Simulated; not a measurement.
# GdCu2: the effect of starting spin order

The system is GdCu2.

```
Gd Cu
1.0
    -2.15172    3.44116    3.63666
     2.15172   -3.44116    3.63666
     2.15172    3.44116   -3.63666
Gd Cu
2 4
Direct
  0.29336 0.04336 0.25000
  0.70664 0.95664 0.75000
  0.28102 0.33501 0.94601
  0.71898 0.66499 0.05399
  0.11100 0.66499 0.44601
  0.88900 0.33501 0.55399
```

The cell is a database's computed one.

Alike in all runs:

| Property | Result |
| --- | --- |
| Program | unnamed code |
| Task | single point |
| Functional | PBE |
| Potentials or basis | built-in PAW |
| Cutoff | 420 eV (not typed: the program's choice for these potentials) |
| k mesh | 7 × 7 × 7 |
| Occupations | fermi-dirac, width 0.05 eV |

Question: One run gave: energy over the lowest run 0.8 meV/atom; final net moment 14.34 μB; final largest site moment 6.97 μB. Which starting spin order did it use?
A. fm
B. random
C. afm
D. ferri

Answer: A.

| starting spin order | spin | starting moments | energy over the lowest run (meV/atom) | final net moment (μB) | final largest site moment (μB) |
| --- | --- | --- | --- | --- | --- |
| fm | collinear spin, ferromagnetic start | [7.0, 7.0, 0.6, 0.6, 0.6, 0.6] μB | 0.8 | 14.34 | 6.97 |
| afm | collinear spin, antiferromagnetic start | [7.0, -7.0, 0.6, -0.6, 0.6, -0.6] μB | 0.0 | 0.00 | 6.97 |
| ferri | collinear spin, ferrimagnetic start | [7.0, -3.5, 0.6, -0.3, 0.6, -0.3] μB | 0.0 | 0.00 | 6.97 |
| random | collinear spin, random start | [-1.56, 5.7, -0.49, -0.11, 0.69, -0.45] μB | 0.0 | 0.00 | 6.97 |

Run times: 4 timed runs behind this (PBE single point; inputs of 6 atoms) needed 67 s to 3.6 min of wall time each, on 2 threads of Intel Xeon Platinum 8259CL (Skylake/Cascade Lake). Launch command: `dft run input.yaml --threads 2 --pin off --max-ram 5632MiB --backend cpu --events-out ev --progress --plain --runs-dir out`. The hosts were shared, and the program was a development build.
